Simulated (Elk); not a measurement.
**Core levels of FeI2**

```xyz
3
Lattice="4.0376 0.0000 0.0000 -2.0188 3.4966 0.0000 0.0000 0.0000 7.0406" Properties=species:S:1:pos:R:3 pbc="T T T"
Fe    0.0000    0.0000    0.0000
I     0.0000    2.3311    1.5993
I     2.0188    1.1655    5.4413
```

Atom numbers follow the list: Fe1, I2, I3.

Conventional cell: a = 4.038 Å, b = 4.038 Å, c = 7.041 Å, α = 90.00°, β = 90.00°, γ = 120.00°. Around Fe (atom 1) lie 6 I at 2.83 Å. Around I (atom 2) lie 3 Fe at 2.83 Å.

The cell is the one relaxed in the Materials Project (mp-571122), not relaxed further here; entries there can be hypothetical.

Runs of this kind can end on a higher state of the open shell or of the magnetic order, so this needn't be the ground state of the method.

The calculation used DFT, PBE, all-electron APW+lo, Dirac cores, scalar-relativistic bands in Elk 11.2.3 with local patches.

The runs use a Γ-centred 8×8×4 k mesh, Fermi–Dirac smearing of 0.0816 eV, R·Kmax = 8 on the mean sphere radius, lmax = 10, spin-polarised from start moments Fe1 up, ending with a cell moment of 4.00 μB; no run of a second program bears this one out, and levels, gaps and moments can depend on Elk's basis and start.

Levels are Kohn–Sham eigenvalues in eV below the Fermi level. Cores are solved by the Dirac equation on point nuclei, without Breit or QED terms; the bands are scalar-relativistic. These are initial-state values: measured binding energies are usually larger (except deep s levels of the heaviest atoms), while splittings and shifts carry over better.

Fe1 (sphere radius 2.36 bohr, 24.54 e inside): 1s 6991.3, 2s 812.90, 2p1/2 700.03, 2p3/2 687.54

Problem. List the core levels of I2.

Solution. 1s 32955.9, 2s 5085.8, 2p1/2 4771.2, 2p3/2 4472.5, 3s 1022.37, 3p1/2 892.36, 3p3/2 836.14, 3d3/2 607.18, 3d5/2 595.36, 4s 175.22, 4p1/2 129.86, 4p3/2 118.92.

Problem. What are the spin–orbit splittings of the core shells of Fe1?

Solution. 2p 12.5 eV.

The Elk run behind this (3 atoms in its input) took 6.6 min (wall time) on one thread (processor not recorded).
